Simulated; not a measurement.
# MoSe2 (R3m): how the settings move a calculation, part 2 of 2

Question: which choices in the input matter for MoSe2 (R3m)?

Reference level DFT PBE, scalar-relativistic, plane waves, PAW.

**5. The same system, input altered**

The input, input.yaml:

```yaml
crystal:
  lattice:
    - [1.645954130866, 0.950292060529, 6.464362826641]
    - [-1.645954130866, 0.950292060529, 6.464362826641]
    - [3.354279900013e-34, -1.900584121058, 6.464362826641]
  atoms:
    - { symbol: Mo, position: [0.6668371087898, 0.6668371087898, 0.6668371087898], spin: 2.0 }
    - { symbol: Se, position: [0.2472747365648, 0.2472747365648, 0.2472747365648] }
    - { symbol: Se, position: [0.4196548213454, 0.4196548213454, 0.4196548213454] }
basis:
  ecutwfc: 420
  ecutrho_ratio: 9
kpoints:
  mp_grid: { grid: [8, 8, 8] }
hamiltonian:
  xc: pbe
scf:
  occupations: { method: gaussian, width: 0.05 }
  lower_state_search: full
  algorithm: density_mixing
output:
  forces: true
  stress: true
magnetization:
  spin_polarized: true
```

On the command line:

```sh
> dft run input.yaml --threads 4 --pin off --max-ram 8192MiB --backend cpu --events-out ev --progress --plain --runs-dir out
```

What it wrote:

```text
Warning: RAYON_NUM_THREADS=4 ignored (pool sized by the plan → 4); use --threads N
basis.fft_grid_basis auto: the FFT boxes are laid along the combinations [[1, 0, -1], [0, 1, -1], [0, 0, 1]] of the cell's own vectors, 3.292, 3.292 and 6.738 Å long. The dense box has 36×36×72 points. Along the cell's own vectors, as sized, it would have 72×72×72, 4.00 times as many. Of the 6 symmetry operations that the crystal satisfies within crystal.symmetry.tolerance (time reversal apart; of a slab, those that keep its plane) the dense box along the cell's own vectors carries 6, and the one as laid loses 4 of those. basis.fft_grid_basis: typed keeps the cell's own vectors: state it where this run's energies or levels are differenced outside the engine with another run's, or held beside a run that keeps those vectors.
the run goes by scf.lower_state_search full: where its kind and settings allow, a search for a lower-energy state can add stability tests and further SCF calculations, which can take many times as long as the SCF (see the manual's entry of the key); standard usually adds fewer, off none
Engine: dft, aarch64-unknown-linux-gnu
Pseudopotentials: kind: paw
Pseudopotential: Mo, paw, valence charge 14, recommended cutoff 420 eV (normal), Mo.paw
Pseudopotential: Se, paw, valence charge 16, recommended cutoff 420 eV (normal), Se.paw
Functional definition: PBE
  parameter kappa = 0.804
  parameter beta = 0.06672455060314922
  exchange = pbe_x(kappa = kappa, mu = beta*pi^2/3)
  correlation = pbe_c(beta = beta)
Crystal: 3 atoms, lattice volume = 60.667 Å³
Basis set: ecut = 420 eV, 1209 PW (Γ), FFT grids on a1−a3, a2−a3, a3, exchange–correlation on 72×72×144 points (8 copies of the dense FFT grid, shifted against one another)
Bands: 29, of which v1, the nominal top of the filled ones, is band 23 counted from 1 (22 counted from 0)
Symmetry: 6 space group operations
Space group: R3m (ITA 160), of the structure as read, at distance tolerance 3.9e-5 Å
Magnetic group: BNS 160.65 (UNI 1295), of the structure as read, at distance tolerance 3.9e-5 Å
k-points: 65 of 512 (time reversal used)
Non-local potential: Mo, projectors of the file, l = 0: 3, l = 1: 2, l = 2: 2, l = 3: 1
Non-local potential: Se, projectors of the file, l = 0: 2, l = 1: 2, l = 2: 3, l = 3: 1
PAW form: soft (Blöchl's): semilocal exchange-correlation on the pseudo side does not see the compensation charge
PAW one-centre angular grid: Mo, 590 points (default); XC on 64 Gauss nodes
PAW one-centre angular grid: Se, 590 points (default); XC on 64 Gauss nodes
Initial density: superposition of atomic densities (chi_scale 0.1, normalization cell)
Starting moments: Σ|m| = 2 μB on 1 of 3 sites
Initial wavefunctions: pseudopotential atomic-orbital guess
Functional: x = pbe(κ = 0.804, μ = 0.2195149727645171), c = pbe(β = 0.06672455060314922)
SCF iter   1: F=—  HF=-15897.361874 eV  |F-HF|=—  |Δ(HF+E_count)|=         —  Δρ=6.10e-2 (↑6.10e-2 ↓2.77e-2)  dr2=2.70e0  dr2_m=7.73e-1  M=0.000 μB ∫|m|=0.240 μB  β_m=0.30  ethr=3.10e-3  ⟨swp⟩=5.9  Hψ=14755  notcnv=0
Mixer restart at iter 1: flushing history
preconditioner: auto → Resta (q_TF=auto, 2.605 Å⁻¹)  ε∞=5.3  [insulator: Δε(μ)=0.682 eV  Ē_g=9.706 eV  σ=0.050 eV  W_gap=1.00  n_scr=22 (ndim 8)  ℏωp=20.2 eV  f_vac=0.019  D(μ)=0.00/eV (n_scr^D=0)  ε∞_Penn≈5.3]
spin=Collinear: Resta preconditioning applied to the charge; magnetization (m = ρ↑ − ρ↓) channel mixes plain (no charge-response kernel on spin).
SCF iter   2: F=—  HF=-15896.652840 eV  |F-HF|=—  |Δ(HF+E_count)|=   7.09e-1  Δρ=4.02e-2 (↑4.02e-2 ↓2.15e-2)  dr2=9.87e-1  dr2_m=3.90e-1  M=0.000 μB ∫|m|=0.190 μB  β_m=0.55  ethr=3.10e-3  ⟨swp⟩=2.0  Hψ=5483  notcnv=0  defer=227
SCF iter   3: F=—  HF=-15896.179482 eV  |F-HF|=—  |Δ(HF+E_count)|=   4.73e-1  Δρ=7.20e-3 (↑6.07e-3 ↓7.20e-3)  dr2=8.08e-2  dr2_m=1.44e-2  M=0.000 μB ∫|m|=0.075 μB  β_m=0.74  ethr=2.15e-3  ⟨swp⟩=2.0  Hψ=5591  notcnv=0  defer=232
SCF iter   4: F=—  HF=-15896.177152 eV  |F-HF|=—  |Δ(HF+E_count)|=   2.33e-3  Δρ=1.35e-3 (↑1.35e-3 ↓1.16e-3)  dr2=3.80e-3  dr2_m=1.88e-4  M=0.000 μB ∫|m|=0.019 μB  β_m=0.67  ethr=1.76e-4  ⟨swp⟩=2.8  Hψ=7681  notcnv=0  defer=237
SCF iter   5: F=—  HF=-15896.175493 eV  |F-HF|=—  |Δ(HF+E_count)|=   1.66e-3  Δρ=6.86e-4 (↑6.86e-4 ↓6.11e-4)  dr2=1.22e-3  dr2_m=3.03e-5  M=0.000 μB ∫|m|=0.008 μB  β_m=0.84  ethr=8.27e-6  ⟨swp⟩=2.0  Hψ=6888  notcnv=0  defer=237
SCF iter   6: F=—  HF=-15896.176349 eV  |F-HF|=—  |Δ(HF+E_count)|=   8.56e-4  Δρ=2.06e-4 (↑2.06e-4 ↓1.81e-4)  dr2=1.38e-4  dr2_m=6.70e-7  M=0.000 μB ∫|m|=0.001 μB  β_m=0.92  ethr=2.66e-6  ⟨swp⟩=2.0  Hψ=5330  notcnv=0  defer=237
SCF iter   7: F=—  HF=-15896.176423 eV  |F-HF|=—  |Δ(HF+E_count)|=   7.44e-5  Δρ=4.72e-5 (↑4.42e-5 ↓4.72e-5)  dr2=6.07e-6  dr2_m=1.11e-7  M=0.000 μB ∫|m|=0.000 μB  β_m=0.96  ethr=2.99e-7  ⟨swp⟩=2.0  Hψ=4839  notcnv=0  defer=237
SCF iter   8: F=—  HF=-15896.176436 eV  |F-HF|=—  |Δ(HF+E_count)|=   1.29e-5  Δρ=2.12e-5 (↑2.12e-5 ↓1.27e-5)  dr2=1.19e-6  dr2_m=1.96e-8  M=0.000 μB ∫|m|=0.000 μB  β_m=0.98  ethr=1.32e-8  ⟨swp⟩=2.1  Hψ=4948  notcnv=0  defer=237
SCF iter   9: F=—  HF=-15896.176437 eV  |F-HF|=—  |Δ(HF+E_count)|=   8.14e-7  Δρ=5.54e-6 (↑4.18e-6 ↓5.54e-6)  dr2=1.22e-7  dr2_m=7.04e-10  M=0.000 μB ∫|m|=0.000 μB  β_m=0.84  ethr=2.59e-9  ⟨swp⟩=2.7  Hψ=6730  notcnv=0  defer=237
SCF iter  10: F=—  HF=-15896.176437 eV  |F-HF|=—  |Δ(HF+E_count)|=   2.14e-9  Δρ=2.61e-6 (↑2.33e-6 ↓2.61e-6)  dr2=2.92e-8  dr2_m=2.63e-11  M=0.000 μB ∫|m|=0.000 μB  β_m=0.87  ethr=2.64e-10  ⟨swp⟩=2.0  Hψ=6630  notcnv=0  defer=237
SCF iter  11: F=-15896.176437 eV  HF=-15896.176437 eV  |F-HF|=2.94e-9  |Δ(HF+E_count)|=   1.40e-8  Δρ=1.17e-6 (↑1.17e-6 ↓1.06e-6)  dr2=6.34e-9  dr2_m=3.85e-12  M=0.000 μB ∫|m|=0.000 μB  ethr=6.34e-11  ⟨swp⟩=7.8  Hψ=14135  notcnv=0
SCF 1 converged in 11 iterations: F = -15896.176437 eV  dr2 = 6.34e-9
Symmetry: 1 space group operations
k-points: 260 of 512 (time reversal used)
Initial density: read from a saved state, or passed on in memory by an earlier SCF of this step, an earlier step, the calling program or the single point that the run made first
Starting moments: Σ|m| = 2 μB on 1 of 3 sites; this step starts from the density that it was given
iter 1 solved again at ethr=2.25e-7 eV; its pass at ethr=3.10e-3 eV (dr2=1.04e-4 eV) is discarded
SCF iter   1: F=—  HF=-15896.176437 eV  |F-HF|=—  |Δ(HF+E_count)|=         —  Δρ=8.83e-7 (↑8.83e-7 ↓8.14e-7)  dr2=3.41e-9  dr2_m=4.90e-12  M=0.000 μB ∫|m|=0.000 μB  β_m=0.65  ethr=2.25e-7  ⟨swp⟩=3.3  Hψ=96080  notcnv=0
eigensolver tolerance schedule: the retry pair's looser diagonalisation over-reported the residual by 30381.08 of it (diagonalisation noise at an unbounded share of the residual, at the tolerance the schedule requests for it); recorded, not acted on — ethr = c·dr2/N_el stays at c = 1.0e-1
preconditioner: auto → Resta (q_TF=auto, 2.605 Å⁻¹)  ε∞=5.7  [insulator: Δε(μ)=0.954 eV  Ē_g=9.359 eV  σ=0.050 eV  W_gap=1.00  n_scr=22 (ndim 8)  ℏωp=20.2 eV  f_vac=0.040  D(μ)=0.00/eV (n_scr^D=0)  ε∞_Penn≈5.7]
spin=Collinear: Resta preconditioning applied to the charge; magnetization (m = ρ↑ − ρ↓) channel mixes plain (no charge-response kernel on spin).
SCF iter   2: F=—  HF=-15896.176437 eV  |F-HF|=—  |Δ(HF+E_count)|=   5.33e-8  Δρ=6.83e-7 (↑6.83e-7 ↓6.65e-7)  dr2=9.44e-10  dr2_m=1.02e-12  M=0.000 μB ∫|m|=0.000 μB  β_m=0.49  ethr=7.41e-12  ⟨swp⟩=1.1  Hψ=56347  notcnv=0
SCF iter   3: F=-15896.176437 eV  HF=-15896.176437 eV  |F-HF|=1.27e-10  |Δ(HF+E_count)|=  2.69e-10  Δρ=5.07e-7 (↑5.07e-7 ↓4.78e-7)  dr2=7.06e-10  dr2_m=5.17e-13  M=0.000 μB ∫|m|=0.000 μB  ethr=2.05e-12  ⟨swp⟩=1.4  Hψ=34760  notcnv=0
SCF 2 converged in 3 iterations: F = -15896.176437 eV  dr2 = 7.06e-10
WARN: the starting moments were not kept: the SCF closed with an absolute magnetisation of 3.5e-6 μB, where they sum to 2 μB in size (1 site). That is at most 0.1 of that sum. Measured as dr2_m measures the in/out step, that magnetisation stands 1.0e-12 eV from none, at or under the dr2_threshold of 1.0e-7 eV: it is no larger than a step whose dr2_m would equal this threshold. The system may hold no moment; this SCF shows only that its start led to no more than that. To try another start: raise the starting moments (crystal.atoms[].spin, magnetization.per_species, magnetization.initial_magnetization, or on a non-collinear deck that types none of these the spinor_matrix: blocks that start its atoms; where the total moment is fixed, keep their sum and leave initial_magnetization as it is; typed ones take the place of any that the run laid by itself, positive ones on a crystal's lanthanoids without a Hubbard term where scf.initial_density.shell_occupations: [] is typed) or, if the notice of its spin-set hold's release reads "site moments contracting" or "site moments show no strong build", lengthen the hold (scf.mixing.spin_hold: { on: { confirm: 4 } }). Each may lead to a state that holds a moment. A second SCF, from the converged charge density, with the starting moments and any scf.initial_density.shell_occupations laid on it anew, would have followed, and was not run: the deck does not ask for one (magnetization.retry_lost_moments is false, the default). To let it run, set magnetization.retry_lost_moments: true and run the deck again, where that key's refused combinations let it; where memory then withholds it, that run's warning says so.
Step cancelled. What follows is not a result of the run: it is the report of the last solve that finished, which converged after 3 SCF iterations.
Magnetization: 0.0000 μB (23.0000 up, 23.0000 down)
Absolute magnetization: 0.0000 μB (∫|ρ↑−ρ↓|, with the PAW one-centre terms)
Spin contamination: 0.0000 ħ² per cell (⟨S²⟩ above its minimum at these occupations)
Per-site moments (μB) at R_I (Å): [(4.5354849929906557e-7, 1.043843044516161), (-2.0903310563801814e-7, 1.0442550791205716), (-2.1066267537125904e-7, 1.043843044516161)]
Free energy (F): -15896.176437 eV
Harris-Foulkes:  -15896.176437 eV  (|F-HF|=1.27e-10)
Internal energy: -15896.176437 eV  (E = F + TS)
E sigma→0 (E₀):  -15896.176437 eV
Fermi energy:    12.868980 eV
--- Per-component energies (eV) ---
  E_band       = -815.413019
  E_kinetic    = 679.721563
  E_local      = -5889.974565  (includes V_loc(G=0)·N_el)
  E_nonlocal   = -1047.872858
  E_hartree    = 2788.065450
  E_xc         = -393.010820
  E_vxc        = -426.902505  (∫ρ·V_xc dr)
  E_paw        = -7024.158032  (= ΣΔE_a)
  E_vpaw       = 293.484312  (= ΣTr[D̂ρ^β])
  E_aug_tail   = 0.000017  (compensation charges beyond the density's cutoff)
  E_ewald      = -5008.947193
  E_smearing   = -0.000000  (= −TS)
  E_closure    = -0.000000  (closes the sum)
  Σ components = -15896.176437   (vs F -15896.176437, Δ=0.00e0)
End of that report.
Error: SIGTERM received: cancelled by the caller after 6 completed passes of a stability check
```

Wall time 67 s (4 threads of Arm Neoverse V1, shared host).

**6. Reading the log**

The run was stopped at its time limit, after 6 passes of a stability check. What it printed up to there is unfinished.

**7. All runs together**

What follows sums up all 2 parts.

```csv
run,ending,energy change,pressure (GPa),gap (eV),force (eV/Å),cycles,time
reference,converged,0,2.8,0.95,0.00,-,26 s
"1: xc_grid 1, mp_grid.grid [6, 6, 6], dr2_threshold 1.0e-08, lower_state_search left out",converged,-0.2 meV/atom,2.8,0.89,0.00,12,4 s
"2: mp_grid.shift [0.5, 0.5, 0.5], hubbard.sites [{species: Mo, l: d, u_eff: 2.0}], hubbard.double_counting amf, lower_state_search left out",converged,-3.9 meV/atom (Hubbard term changed: no physical gain or loss),2.8,0.99,0.00,16,18 s
"3: ecutrho_ratio 9, lower_state_search full, scf.algorithm density_mixing",timeout,-,-,-,-,-,67 s
```

Times don't compare one to one where runs were asked for different outputs or read a saved state (see the inputs); cycles may leave out searches for a lower state.

«xc_grid 1, mp_grid.grid [6, 6, 6], dr2_threshold 1.0e-08, lower_state_search left out» moves the energy by -0.2 meV/atom. A changed U is a change of model: its shifts are not errors of convergence. 1 of the 3 altered inputs did not end normally.

The cell is layered and no dispersion term is used, so the spacing and stiffness across the layers are uncertain.
